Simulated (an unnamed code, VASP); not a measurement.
## One calculation of CuO, two programs

The input INCAR:

```
PREC     = Accurate       # precision mode
ENCUT    = 520            # plane-wave cutoff, eV
EDIFF    = 1E-7           # SCF threshold, eV
ISMEAR   = 0              # smearing method
SIGMA    = 0.05           # smearing width, eV
LREAL    = F              # projectors in reciprocal space
LASPH    = T              # aspherical terms in the spheres
NELM     = 150            # most SCF steps
ALGO     = Normal         # electronic algorithm
ISIF     = 2              # what is computed and relaxed
LWAVE    = F              # write WAVECAR
LCHARG   = F              # write CHGCAR
LMAXMIX  = 4              # l up to which the mixer works
LDAU     = T              # DFT+U
LDAUTYPE = 2            
LDAUL    = 2 -1           # shell
LDAUU    = 3 0            # U, eV
LDAUJ    = 0 0          
LDAUPRINT= 1            
GGA      = PS             # functional
NBANDS   = 25             # bands
```

File KPOINTS:

```
Automatic mesh
0
Gamma
  7 7 4
```

File POSCAR:

```
CuO
1.0
    2.3418496200     -1.7112997200      0.0000000000
    2.3418496200      1.7112997200      0.0000000000
   -0.8500298600      0.0000000000      5.0578691900
Cu O
2 2
Direct
    0.0000000000      0.5000000000      0.0000000000
    0.5000000000      0.0000000000      0.5000000000
    0.5816000000      0.4184000000      0.2500000000
    0.4184000000      0.5816000000      0.7500000000
```

Input for the unnamed code:

```yaml
crystal:
  lattice:
    - [2.34184962, -1.71129972, 0.0]
    - [2.34184962, 1.71129972, 0.0]
    - [-0.85002986, 0.0, 5.05786919]
  atoms:
    - { symbol: Cu, position: [0.0, 0.5, 0.0] }
    - { symbol: Cu, position: [0.5, 0.0, 0.5] }
    - { symbol: O, position: [0.5816, 0.4184, 0.25] }
    - { symbol: O, position: [0.4184, 0.5816, 0.75] }
basis:
  ecutwfc: 420
  ecutrho_ratio: 4
kpoints:
  mp_grid: { grid: [7, 7, 4] }
hamiltonian:
  xc: pbesol
  hubbard:
    sites: [{ site: 0, l: d, u_eff: 3.0 }, { site: 1, l: d, u_eff: 3.0 }]
scf:
  occupations: { method: gaussian, width: 0.05 }
  lower_state_search: "off"
  max_iter: 150
output:
  forces: true
  stress: true
  eigenvalues: true
  populations: true
  hubbard: { sites: [{ site: 0, l: d }, { site: 1, l: d }] }
```

Alike in both runs: task single point; functional PBEsol; k mesh 7 × 7 × 4; occupations gaussian, width 0.05 eV; no spin polarisation; Hubbard terms Cu d U = 3.0 eV.

|  | VASP | unnamed code |
| --- | --- | --- |
| version | VASP 6.6.1 | unnamed code |
| potentials or method | VASP PAW PBE potentials, release 64 (Cu, O) | scalar-relativistic, plane waves, PAW |
| plane-wave cutoff (eV) | 520 | 420 |
| valence electrons in the cell | 34 | 50 |

VASP gave:

```
gap on the k mesh at the Fermi level (eV)       : none
pressure (GPa)                                  : -4.4
largest component of the traceless stress (GPa) : 2.23
rms of the force components (eV/Å)              : 0.138
```

**Question.** Estimate the unnamed code's values.

**Answer.** gap on the k mesh at the Fermi level (eV): none; pressure (GPa): -1.3; largest component of the traceless stress (GPa): 1.83; rms of the force components (eV/Å): 0.133.

The programs project onto different local orbitals, so the same U acts differently. Atom by atom the forces differ by 0.005 eV/Å (rms over components). A gap of «none» marks a metal or a gap that the smearing closes. The two sets of potentials don't hold the same shells in valence. The unnamed code warned: «filled_band_counts_differ_across_k_points».

Caveats: the PAW data sets were made with another functional, which shifts forces and pressure a little (VASP); the run has no spin polarisation; U without spin polarisation on a metal has little footing.

Run times:

- unnamed code: 3.6 s of wall time on 2 threads of an Arm Neoverse V1, started by `dft run input.yaml --threads 2 --pin off --max-ram 3072MiB --backend cpu --events-out ev --progress --plain --runs-dir out`.

Each run was timed once on a shared host, so it is rough. A run may also have computed things that aren't shown. The unnamed code was a development build. These times show the scale of the cost.
